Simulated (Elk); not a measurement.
**GaSe in Elk: the effect of functional**

Crystal: GaSe.

```
CELL_PARAMETERS angstrom
1.88709 1.08951 8.70470
-1.88709 1.08951 8.70470
0.00000 -2.17902 8.70470
ATOMIC_POSITIONS crystal
Se 0.57597 0.57597 0.57597
Se 0.75767 0.75767 0.75767
Ga 0.95354 0.95354 0.95354
Ga 0.04681 0.04681 0.04681
```

Measurements of this composition are mostly on another form, of space group No. 187.

Alike in all runs:

- Program: Elk 11.2.3 (patched build)
- Task: band structure
- Potentials or basis: APW+lo
- rgkmax: 8
- k mesh: 8 × 8 × 8
- Occupations: fermi-dirac, width 0.05 eV
- Spin: no spin polarisation

```csv
functional,gap on the mesh (eV)
PBEsol,1.24
LDA,1.10
TB-mBJ,?
```

Q: What does the run with functional TB-mBJ give?

A: gap on the mesh 2.39 eV.

Caveats: some core charge leaks from the spheres; this is a model potential without an energy functional, so only levels have meaning (some runs).

A k mesh can miss the band edges.

Wall-clock times with 4 atoms in the input: PBEsol band structure, 6.3 min; LDA band structure, 6.7 min; TB-mBJ band structure, 50 min. They ran on 8 threads of Intel Xeon at 2.5 GHz (Skylake/Cascade Lake). Each time covers all that its run computed. The hosts were shared, so the times are rough.
